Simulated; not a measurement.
# NbRu3 (P-6m2): notebook

One crystal, NbRu3, is run at these levels: PBEsol; tasks: relaxation of cell and atoms.

Everything below comes from runs of the program. Logs are shortened: lines on timing, memory, paths and dates and some standing lists are left out, and cuts for length are marked.

### Step 1. Starting point

Symmetry: P-6m2, No. 187, hexagonal system. The conventional cell has a = 2.775 Å, b = 2.775 Å, c = 9.013 Å, α = 90.00°, β = 90.00°, γ = 120.00°. Around Ru (site symmetry 3m) lie 9 Ru at 2.66 to 2.78 Å and 3 Nb at 2.88 Å. Ru (site symmetry -6m2) is surrounded by 12 Ru at 2.66 to 2.78 Å. Nb (site symmetry -6m2) has 6 Nb at 2.78 Å and 6 Ru at 2.88 Å as nearest neighbours.

The cell comes from a database or a generator and needn't be the stable form of this composition.

### Step 2. Relaxation of cell and atoms, PBEsol, target pressure 5 GPa, at which the enthalpy is minimised

input.yaml

```yaml
crystal:
  lattice:
    - [2.7750604702, 0.0, 0.0]
    - [-1.3875302351, 2.4032728643, 0.0]
    - [0.0, 0.0, 9.013267]
  atoms:
    - { symbol: Ru, position: [0.3333333333, 0.6666666667, 0.235094] }
    - { symbol: Ru, position: [0.3333333333, 0.6666666667, 0.764906] }
    - { symbol: Ru, position: [0.0, 0.0, 0.0] }
    - { symbol: Nb, position: [0.0, 0.0, 0.5] }
hamiltonian:
  xc: pbesol
  pseudopotentials: { kind: paw }
kpoints:
  mp_grid: { grid: [11, 11, 3] }
scf:
  occupations: { method: fermi_dirac, width: 0.05 }
output:
  forces: true
  stress: true
  eigenvalues: true
  write_density: true
  write_potential: true
  elf: true
  volumetric_format: npy
relax:
  f_tol: 0.01
  max_steps: 40
  cell: { stress_tol: 0.05, p_target: 5.0 }
```

Potentials or basis: built-in PAW.

On the command line:

```
> dft run input.yaml --threads 2 --pin off --max-ram 5632MiB --backend cpu --events-out ev --progress --plain --runs-dir out
```

Output:

```text
Warning: RAYON_NUM_THREADS=2 ignored (pool sized by the plan → 2); use --threads N
Engine: dft, aarch64-unknown-linux-gnu
Pseudopotentials: kind: paw
Pseudopotential: Ru, paw, valence charge 16, recommended cutoff 420 eV (normal), Ru.paw
Pseudopotential: Nb, paw, valence charge 13, recommended cutoff 420 eV (normal), Nb.paw
Functional definition: PBEsol
  exchange = pbesol_x
  correlation = pbesol_c
Crystal: 4 atoms, lattice volume = 60.112 Å³
Basis set: ecut = 420 eV, 1195 PW (Γ), exchange–correlation on 40×40×128 points (8 copies of the dense FFT grid, shifted against one another)
Bands: 37, of which v1, the nominal top of the filled ones, is band 31 counted from 1 (30 counted from 0)
Symmetry: 12 space group operations
Space group: P-6m2 (ITA 187), of the structure as read, at distance tolerance 3.9e-5 Å
k-points: 32 of 363 (time reversal used)
Non-local potential: Ru, projectors of the file, l = 0: 3, l = 1: 2, l = 2: 2, l = 3: 1
Non-local potential: Nb, projectors of the file, l = 0: 3, l = 1: 2, l = 2: 2, l = 3: 1
PAW form: soft (Blöchl's): semilocal exchange-correlation on the pseudo side does not see the compensation charge
PAW frozen core: Ru, regenerated for the run's functional, and the local potential with it (the file was generated under x = pbe(κ = 0.804, μ = 0.2195149727645171), c = pbe(β = 0.06672455060314922))
PAW frozen core: Nb, regenerated for the run's functional, and the local potential with it (the file was generated under x = pbe(κ = 0.804, μ = 0.2195149727645171), c = pbe(β = 0.06672455060314922))
PAW one-centre angular grid: Ru, 590 points (default); XC on 64 Gauss nodes
PAW one-centre angular grid: Nb, 590 points (default); XC on 64 Gauss nodes
Initial density: superposition of atomic densities (neutral atoms: chi_scale 0, normalization atom), corrected by the library's trained network
Initial wavefunctions: pseudopotential atomic-orbital guess
Functional: x = pbesol(κ = 0.804, μ = 0.12345679012345678), c = pbesol(β = 0.046)
SCF iter   1: F=—  HF=-21944.709239 eV  |F-HF|=—  |Δ(HF+E_count)|=         —  Δρ=1.66e-2  dr2=4.14e-1  ethr=1.77e-3  ⟨swp⟩=5.4  Hψ=3841  notcnv=0
preconditioner: auto → Kerker (q_TF=auto, 2.735 Å⁻¹)  [metal: Δε(μ)=0.037 eV  Ē_g=4.515 eV  σ=0.050 eV  W_gap=0.18  n_scr=24 (ndim 8)  ℏωp=25.8 eV  f_vac=0.000  D(μ)=3.20/eV (n_scr^D=38)]
SCF iter   2: F=—  HF=-21944.690465 eV  |F-HF|=—  |Δ(HF+E_count)|=   1.88e-2  Δρ=7.84e-3  dr2=9.64e-2  ethr=6.78e-4  ⟨swp⟩=1.1  Hψ=1442  notcnv=0
SCF iter   3: F=—  HF=-21944.684626 eV  |F-HF|=—  |Δ(HF+E_count)|=   5.84e-3  Δρ=1.15e-3  dr2=1.29e-3  ethr=1.58e-4  ⟨swp⟩=1.2  Hψ=1179  notcnv=0  defer=14
SCF iter   4: F=—  HF=-21944.684500 eV  |F-HF|=—  |Δ(HF+E_count)|=   1.26e-4  Δρ=1.98e-4  dr2=6.77e-5  ethr=2.12e-6  ⟨swp⟩=2.3  Hψ=2147  notcnv=0  defer=14
SCF iter   5: F=—  HF=-21944.684521 eV  |F-HF|=—  |Δ(HF+E_count)|=   2.13e-5  Δρ=7.17e-5  dr2=1.12e-5  ethr=1.11e-7  ⟨swp⟩=1.8  Hψ=1398  notcnv=0  defer=14
SCF iter   6: F=—  HF=-21944.684521 eV  |F-HF|=—  |Δ(HF+E_count)|=   7.10e-7  Δρ=1.82e-5  dr2=2.70e-7  ethr=1.84e-8  ⟨swp⟩=1.2  Hψ=1176  notcnv=0  defer=14
SCF iter   7: F=-21944.684521 eV  HF=-21944.684521 eV  |F-HF|=7.49e-9  |Δ(HF+E_count)|=   7.32e-9  Δρ=3.16e-6  dr2=1.01e-8  ethr=1.64e-10  ⟨swp⟩=8.9  Hψ=7042  notcnv=0
SCF 1 converged in 7 iterations: F = -21944.684521 eV  dr2 = 1.01e-8
relax step   1: F+E_penalty+E_count = -21944.68452051 eV  Δ(F+E_penalty+E_count) = +0.000e0 eV  max|allowed force component| = 2.786e-1 eV/Å  Δτ_max = 0.0000 Å  P = -12.288 GPa  Ω = 60.112 Å³  (7 SCF iters, dr2 threshold 1.00e-7 eV, accepted)
Crystal: 4 atoms, lattice volume = 51.803 Å³
Basis set: ecut = 420 eV, 1031 PW (Γ), exchange–correlation on 40×40×128 points (8 copies of the dense FFT grid, shifted against one another)
Initial density: handed on by an earlier stage of this run
Initial wavefunctions: those handed on with the density
SCF iter   1: F=—  HF=-21945.011811 eV  |F-HF|=—  |Δ(HF+E_count)|=         —  Δρ=6.29e-2  dr2=1.79e1  ethr=3.10e-3  ⟨swp⟩=6.8  Hψ=5106  notcnv=0
preconditioner: auto → Kerker (q_TF=auto, 2.804 Å⁻¹)  [metal: Δε(μ)=0.019 eV  Ē_g=5.354 eV  σ=0.050 eV  W_gap=0.09  n_scr=12 (ndim 8)  ℏωp=27.8 eV  f_vac=0.000  D(μ)=3.74/eV (n_scr^D=50)]
SCF iter   2: F=—  HF=-21944.483500 eV  |F-HF|=—  |Δ(HF+E_count)|=   5.28e-1  Δρ=3.27e-2  dr2=6.02e0  ethr=3.10e-3  ⟨swp⟩=2.0  Hψ=1532  notcnv=0  defer=5
SCF iter   3: F=—  HF=-21944.227689 eV  |F-HF|=—  |Δ(HF+E_count)|=   2.56e-1  Δρ=5.31e-3  dr2=6.17e-2  ethr=3.10e-3  ⟨swp⟩=2.1  Hψ=1492  notcnv=0  defer=5
SCF iter   4: F=—  HF=-21944.220313 eV  |F-HF|=—  |Δ(HF+E_count)|=   7.38e-3  Δρ=1.43e-3  dr2=7.29e-3  ethr=1.01e-4  ⟨swp⟩=2.2  Hψ=1761  notcnv=0  defer=18
SCF iter   5: F=—  HF=-21944.219939 eV  |F-HF|=—  |Δ(HF+E_count)|=   3.74e-4  Δρ=3.33e-4  dr2=8.67e-5  ethr=1.20e-5  ⟨swp⟩=1.2  Hψ=1177  notcnv=0  defer=18
SCF iter   6: F=—  HF=-21944.219919 eV  |F-HF|=—  |Δ(HF+E_count)|=   2.03e-5  Δρ=6.64e-5  dr2=4.22e-6  ethr=1.42e-7  ⟨swp⟩=2.1  Hψ=1988  notcnv=0  defer=18
[... 40 lines left out ...]
iter 5 did not close the SCF: its close was put off for the readings that it lacked (scf_convergence_deferred on its scf_iter line)
SCF iter   5: F=-21944.783251 eV  HF=-21944.783251 eV  |F-HF|=4.22e-10  |Δ(HF+E_count)|=  3.86e-10  Δρ=9.86e-7  dr2=6.40e-10  ethr=6.77e-12  ⟨swp⟩=2.2  Hψ=1907  notcnv=0
SCF iter   6: F=-21944.783251 eV  HF=-21944.783251 eV  |F-HF|=1.09e-11  |Δ(HF+E_count)|=  5.46e-11  Δρ=2.48e-7  dr2=2.70e-11  ethr=1.05e-12  ⟨swp⟩=4.7  Hψ=5772  notcnv=0
SCF 5 converged in 6 iterations: F = -21944.783251 eV  dr2 = 2.70e-11
relax step   5: F+E_penalty+E_count = -21944.78325080 eV  Δ(F+E_penalty+E_count) = +3.357e-4 eV  max|allowed force component| = 6.963e-4 eV/Å  Δτ_max = 0.0012 Å  P = +4.998 GPa  Ω = 56.405 Å³  energy of the carried Pulay correction = +8.106e-4 eV  (6 SCF iters, accepted)
Basis set: ecut = 420 eV, 1091 PW (Γ), exchange–correlation on 40×40×120 points (8 copies of the dense FFT grid, shifted against one another)
Initial wavefunctions: pseudopotential atomic-orbital guess (no wavefunctions were taken with the density)
iter 1 solved again at ethr=5.87e-8 eV; its pass at ethr=3.10e-3 eV (dr2=3.58e-5 eV) is discarded
SCF iter   1: F=—  HF=-21944.782223 eV  |F-HF|=—  |Δ(HF+E_count)|=         —  Δρ=1.35e-4  dr2=1.58e-6  ethr=5.87e-8  ⟨swp⟩=3.0  Hψ=7363  notcnv=0
preconditioner: auto → Kerker (q_TF=auto, 2.764 Å⁻¹)  [metal: Δε(μ)=0.054 eV  Ē_g=4.901 eV  σ=0.050 eV  W_gap=0.26  n_scr=12 (ndim 8)  ℏωp=26.6 eV  f_vac=0.000  D(μ)=3.02/eV (n_scr^D=38)]
SCF iter   2: F=—  HF=-21944.782252 eV  |F-HF|=—  |Δ(HF+E_count)|=   2.83e-5  Δρ=7.03e-5  dr2=3.99e-7  ethr=2.60e-9  ⟨swp⟩=2.2  Hψ=2014  notcnv=0
SCF iter   3: F=—  HF=-21944.782252 eV  |F-HF|=—  |Δ(HF+E_count)|=   8.31e-8  Δρ=5.21e-6  dr2=4.40e-9  ethr=6.53e-10  ⟨swp⟩=3.0  Hψ=2170  notcnv=0
SCF iter   4: F=—  HF=-21944.782252 eV  |F-HF|=—  |Δ(HF+E_count)|=  8.44e-10  Δρ=3.27e-7  dr2=7.38e-11  ethr=7.22e-12  ⟨swp⟩=2.0  Hψ=2044  notcnv=0
iter 5 did not close the SCF: its close was put off for the readings that it lacked (scf_convergence_deferred on its scf_iter line)
SCF iter   5: F=-21944.782252 eV  HF=-21944.782252 eV  |F-HF|=7.28e-12  |Δ(HF+E_count)|=  1.46e-11  Δρ=8.86e-8  dr2=2.53e-12  ethr=1.00e-12  ⟨swp⟩=1.2  Hψ=1191  notcnv=0
iter 6 did not close the SCF: its close was put off for the readings that it lacked (scf_convergence_deferred on its scf_iter line)
SCF iter   6: F=-21944.782252 eV  HF=-21944.782252 eV  |F-HF|=0.00e0  |Δ(HF+E_count)|=  3.64e-12  Δρ=1.37e-8  dr2=9.40e-14  ethr=1.00e-12  ⟨swp⟩=1.0  Hψ=1184  notcnv=0
iter 7 did not close the SCF: its close was put off for the readings that it lacked (scf_convergence_deferred on its scf_iter line)
SCF iter   7: F=-21944.782252 eV  HF=-21944.782252 eV  |F-HF|=3.64e-12  |Δ(HF+E_count)|=    0.00e0  Δρ=3.53e-9  dr2=3.51e-15  ethr=1.00e-12  ⟨swp⟩=1.0  Hψ=1184  notcnv=0
iter 8 did not close the SCF: its close was put off for the readings that it lacked (scf_convergence_deferred on its scf_iter line)
SCF iter   8: F=-21944.782252 eV  HF=-21944.782252 eV  |F-HF|=7.28e-12  |Δ(HF+E_count)|=  3.64e-12  Δρ=1.14e-9  dr2=9.81e-16  ethr=1.00e-12  ⟨swp⟩=1.0  Hψ=1184  notcnv=0
SCF iter   9: F=-21944.782252 eV  HF=-21944.782252 eV  |F-HF|=0.00e0  |Δ(HF+E_count)|=  7.28e-12  Δρ=2.63e-10  dr2=4.07e-17  ethr=1.00e-12  ⟨swp⟩=2.0  Hψ=2750  notcnv=0
SCF 6 converged in 9 iterations: F = -21944.782252 eV  dr2 = 4.07e-17
relax step   6: F+E_penalty+E_count = -21944.78225177 eV  Δ(F+E_penalty+E_count) = +9.990e-4 eV  max|allowed force component| = 1.007e-3 eV/Å  Δτ_max = 0.0000 Å  P = +5.019 GPa  Ω = 56.405 Å³  stress off target by 3.10e-2 GPa  SCF on the basis re-selected at this cell (its energy is not comparable with the rows above)  (9 SCF iters)
basis re-selected at this cell: Δ(F+E_penalty+E_count) = +9.990e-4 eV, ΔP = +0.021 GPa vs the last step (what re-selecting the basis moved, of the pressure what is left beyond the Pulay correction that the steps carried, after the strain that the cell walked since its last selection, with what the two solves' SCF thresholds leave and, on support functions, any second-order correction that the steps lacked; it is no measure of the basis error at this ecutwfc). The dense FFT grid was sized anew with the basis: this SCF ran on 20×20×60 points, the steps before it on 20×20×64, so part of this shift can come from that change (see relax.cell in the input reference). This SCF's stress stands 3.10e-2 GPa from its target on what of the cell is left free (relax.cell.stress_tol is 5.00e-2 GPa) and its largest allowed force component is 1.01e-3 eV/Å (relax.f_tol is 1.00e-2 eV/Å): within both
SCF converged after 9 iterations
Free energy (F): -21944.782252 eV
Harris-Foulkes:  -21944.782252 eV  (|F-HF|=0.00e0)
Internal energy: -21944.756412 eV  (E = F + TS)
E sigma→0 (E₀):  -21944.769332 eV
Entropy (-TS):   -0.025840 eV (-6.460 meV/atom)
Fermi energy:    22.705378 eV
--- Per-component energies (eV) ---
  E_band       = -202.959036
  E_kinetic    = 1944.573524
  E_local      = -4880.585447  (includes V_loc(G=0)·N_el)
  E_nonlocal   = 1156.543843
  E_hartree    = 1642.780957
  E_xc         = -745.554767
  E_vxc        = -932.066786  (∫ρ·V_xc dr)
  E_paw        = -13216.613666  (= ΣΔE_a)
  E_vpaw       = -776.985489  (= ΣTr[D̂ρ^β])
  E_aug_tail   = -0.000596  (compensation charges beyond the density's cutoff)
  E_ewald      = -7846.848857
  E_core_change = 0.948597  (= ΣΔE_core)
  E_smearing   = -0.025840  (= −TS)
  E_closure    = 0.000000  (closes the sum)
  Σ components = -21944.782252   (vs F -21944.782252, Δ=0.00e0)
--- Forces (eV/Å), atoms counted from 1 ---
  atom   1  Ru    -0.00000000    -0.00000000     0.00100713
  atom   2  Ru    -0.00000000    -0.00000000    -0.00100713
  atom   3  Ru     0.00000000     0.00000000     0.00000000
  atom   4  Nb     0.00000000     0.00000000     0.00000000
  max |Σ_I F_I| component: 3.93e-17 eV/Å
--- Stress (GPa, compression-positive) ---
        5.012818       0.000000      -0.000000
        0.000000       5.012818      -0.000000
       -0.000000      -0.000000       5.031020
  P = ⅓ Tr σ = 5.0189 GPa (50.189 kbar)
--- Band table (eV; the first three rows and the last of 32) ---
  k-point 0: bands = ["-50.4239", "-50.0462", "-50.0233", "-31.8218", "-20.7669", "-20.0989", "-20.0361", "-20.0361", "-19.7623", "-19.6542", "-19.6542", "-19.6381", "-19.6381", "-7.9741", "-6.7977", "-6.7977", "14.9373", "16.4677", "16.7969", "17.6742", "19.8106", "19.8106", "20.0828", "20.0828", "20.1247", "20.4079", "20.6582", "20.6582", "20.9750", "21.7885", "21.7885", "22.5365", "22.5365", "23.7937", "23.7937", "23.8810", "23.8810"]
  k-point 1: bands = ["-50.4239", "-50.0463", "-50.0233", "-31.8218", "-20.7643", "-20.1074", "-20.0362", "-20.0362", "-19.7562", "-19.6542", "-19.6542", "-19.6381", "-19.6381", "-7.9742", "-6.7977", "-6.7977", "15.1625", "16.2111", "16.5919", "17.6704", "19.8014", "19.8014", "20.0874", "20.0874", "20.1698", "20.6032", "20.6497", "20.6497", "21.5882", "21.7963", "21.7963", "22.7451", "22.7451", "23.2588", "23.2799", "23.2799", "24.1784"]
  k-point 2: bands = ["-50.4142", "-50.0380", "-50.0166", "-31.7922", "-20.7470", "-20.1738", "-20.0522", "-20.0129", "-19.7973", "-19.6973", "-19.6823", "-19.6682", "-19.6500", "-7.9465", "-6.9796", "-6.8376", "15.2429", "16.7187", "17.0767", "17.9509", "19.5213", "19.5506", "20.0185", "20.0295", "20.2395", "20.3514", "20.7062", "20.8864", "21.1623", "21.4790", "21.6821", "22.5124", "22.5657", "22.6698", "23.8443", "23.9144", "24.0447"]
  k-point 31: bands = ["-50.2856", "-49.9300", "-49.9299", "-31.3894", "-20.7004", "-20.5543", "-20.5406", "-20.2055", "-20.1516", "-20.0510", "-19.9941", "-19.9169", "-19.8527", "-8.4671", "-8.0656", "-7.5753", "17.3322", "17.8573", "18.1540", "18.4260", "18.7168", "19.0130", "19.2255", "19.4998", "20.1739", "20.3940", "20.8336", "21.3696", "21.7128", "22.5227", "23.3091", "23.9469", "24.3335", "24.6794", "24.7089", "26.2794", "29.6551"]
--- Relaxed structure (5 steps of the walk, 4 accepted, 1 SCFs on fresh bases) ---
  F+E_penalty+E_count = -21944.78225177 eV   max|allowed force component| = 1.007e-3 eV/Å   (the final SCF, on the basis selected at the relaxed cell)
  cell:  # Å, volume = 56.4048 Å³
    - [2.712731163593167, 0.0, 0.0]
    - [-1.3563655817965834, 2.3492941013094026, 0.0]
    - [0.0, 0.0, 8.850591005076774]
  atoms:
    - { symbol: Ru, position: [0.33333333333333326, 0.6666666666666665, 0.23460330904245424] }
    - { symbol: Ru, position: [0.33333333333333326, 0.6666666666666665, 0.7653966909575457] }
    - { symbol: Ru, position: [-1.5407439555097887e-33, -2.7755575615628914e-17, 0.0] }
    - { symbol: Nb, position: [-1.5407439555097887e-33, -2.7755575615628914e-17, 0.49999999999999994] }
```

Run time: 24 s. Hardware: 2 threads of Arm Neoverse V1, shared host; peak memory 0.37 GiB.

Results:

- Free energy: -21944.7823 eV
- Relaxed volume: 14.10 Å³/atom
- Relaxed cell: a = 2.713 Å, b = 2.713 Å, c = 8.851 Å, α = 90.00°, β = 90.00°, γ = 120.00°
- Space group after relaxing (to 0.05 Å): P-6m2 (No. 187)
- Energy change on relaxing (the enthalpy is what falls): -24.4 meV/atom
- Ionic steps: 5
- Pressure after relaxing: 5.0 GPa
- Band gap on the k mesh: none (metal or under the smearing width)

Step by step:
| step | energy change (eV) | largest force (eV/Å) | volume (Å³) |
| --- | --- | --- | --- |
| 1 | 0.0000 | 0.2786 | 60.11 |
| 2 | -0.1092 | 0.1153 | 56.91 |
| 3 | -0.0991 | 0.0163 | 56.42 |
| 4 | -0.0987 | 0.0007 | 56.40 |
| 5 | -0.0977 | 0.0010 | 56.40 |

Final structure:
```
CELL_PARAMETERS angstrom
2.71273 0.00000 0.00000
-1.35637 2.34929 0.00000
0.00000 0.00000 8.85059
ATOMIC_POSITIONS crystal
Ru 0.33333 0.66667 0.23460
Ru 0.33333 0.66667 0.76540
Ru 0.00000 0.00000 0.00000
Nb 0.00000 0.00000 0.50000
```

Caveat: the plane-wave basis is chosen anew once the cell has moved, so the energies of steps on either side of that aren't comparable; the PAW data sets come from PBE, with cores solved anew for the run's functional, which leaves a small shift of forces and pressure.

### Step 3. Relaxation of cell and atoms, PBEsol, target pressure 10 GPa, at which the enthalpy is minimised

Changes to input.yaml since step 2:

```diff
@@ -21,6 +21,2 @@
   eigenvalues: true
-  write_density: true
-  write_potential: true
-  elf: true
-  volumetric_format: npy
 relax:
@@ -28,2 +24,2 @@
   max_steps: 40
-  cell: { stress_tol: 0.05, p_target: 5.0 }
+  cell: { stress_tol: 0.05, p_target: 10.0 }
```

Potentials or basis: built-in PAW.

On the command line:

```
> dft run input.yaml --threads 2 --pin off --max-ram 5632MiB --backend cpu --events-out ev --progress --plain --runs-dir out
```

It took 28 s on 2 threads of Arm Neoverse V1, shared host; peak memory 0.36 GiB.

The run converged. Its results:

* Free energy: -21944.7412 eV
* Relaxed volume: 13.88 Å³/atom
* Relaxed cell: a = 2.698 Å, b = 2.698 Å, c = 8.805 Å, α = 90.00°, β = 90.00°, γ = 120.00°
* Space group after relaxing (to 0.05 Å): P-6m2 (No. 187)
* Energy change on relaxing (the enthalpy is what falls): -14.2 meV/atom
* Ionic steps: 8
* Pressure after relaxing: 10.0 GPa
* Band gap on the k mesh: none (metal or under the smearing width)

The path:
```csv
step,energy change (eV),largest force (eV/Å),volume (Å³)
1,0.0000,0.2786,60.11
2,0.4598,0.0854,51.82
3,-0.0843,0.0725,56.03
4,-0.0579,0.0181,55.52
5,-0.0578,0.0036,55.52
6,-0.0565,0.0040,55.52
7,-0.0567,0.0000,55.52
8,-0.0567,0.0000,55.52
```

Final structure:
```cif
data_structure
_symmetry_space_group_name_H-M 'P 1'
_symmetry_Int_Tables_number 1
_cell_length_a 2.6985
_cell_length_b 2.6985
_cell_length_c 8.8047
_cell_angle_alpha 90.000
_cell_angle_beta 90.000
_cell_angle_gamma 120.000
_cell_volume 55.52
loop_
_atom_site_label
_atom_site_type_symbol
_atom_site_fract_x
_atom_site_fract_y
_atom_site_fract_z
_atom_site_occupancy
Ru1 Ru 0.33333 0.66667 0.23513 1
Ru2 Ru 0.33333 0.66667 0.76487 1
Ru3 Ru 0.00000 0.00000 0.00000 1
Nb1 Nb 0.00000 0.00000 0.50000 1
```

Levels at points of the mesh, in eV from the Fermi level:
```csv
k point,band 28,band 29,band 30,band 31,band 32,band 33
"(0.00, 0.00, 0.00)",-2.09,-1.76,-0.93,-0.93,-0.19,-0.19
```

Caveat: the plane-wave basis is chosen anew once the cell has moved, so the energies of steps on either side of that aren't comparable; the PAW data sets come from PBE, with cores solved anew for the run's functional, which leaves a small shift of forces and pressure.
